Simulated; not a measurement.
Li2O: moving O off its site

Li2O, Fm-3m, a = 4.619 Å (as given, not relaxed at this level: -2.5 GPa). The program: r2SCAN, PAW, 500 eV, Γ-centred 8×8×8 mesh on 3 atoms, Gaussian smearing 0.05 eV; no spin polarisation.

```yaml
crystal:
  lattice:
    - [0.00000, 2.30950, 2.30950]
    - [2.30950, 0.00000, 2.30950]
    - [2.30950, 2.30950, 0.00000]
  atoms:
    - { symbol: Li, position: [0.25000, 0.25000, 0.25000] }
    - { symbol: Li, position: [0.75000, 0.75000, 0.75000] }
    - { symbol: O, position: [0.00000, 0.00000, 0.00000] }
```

Atom 3 (O) moves by x along the unit vector (0.000, 0.000, 1.000), with its periodic images; all else is held. y is the free energy of the cell over the start, F the force along the path summed over the moved atoms. Symmetry makes y even in x.

| x (Å) | y (meV) | F (eV/Å) |
| --- | --- | --- |
| -0.3000 | ? | ? |
| -0.1500 | 57.7 | 0.77 |
| 0.0000 | 0.0 | 0.00 |
| 0.0375 | 3.6 | -0.19 |
| 0.0750 | 14.5 | -0.39 |
| 0.1125 | 32.5 | -0.58 |
| 0.1875 | 89.9 | -0.95 |
| 0.2250 | 129.0 | -1.13 |
| 0.2625 | 174.7 | -1.31 |

**Question.** Fit y = c2 x² + c4 x⁴ to the energies of the other rows, give the force constant, and predict energy and force of the missing row.

**Answer.** Least squares on the rows shown. y = 2579.4 x² − 634.77 x⁴. The force constant is 2 c2 = 5.16 eV/Å², for the cell as given, at -2.5 GPa (for all images moving together, not for a lone atom). The force −dy/dx at the missing row is 1.48 eV/Å (computed 1.48). At x = -0.3000 the fit asked for gives 227.0 meV. The run gave 227.0 meV, the same to the digits shown.

Run times: 9 of the runs behind this (r2SCAN single point; inputs of 3 atoms) took 1.5 to 3.1 s of wall time each (median 3.1 s), on one thread of Arm Neoverse V1. Launch command: `dft run input.yaml --threads 1 --pin off --max-ram 2560MiB --backend cpu --events-out ev --progress --plain --runs-dir out`. The hosts were shared, and the program was a development build.
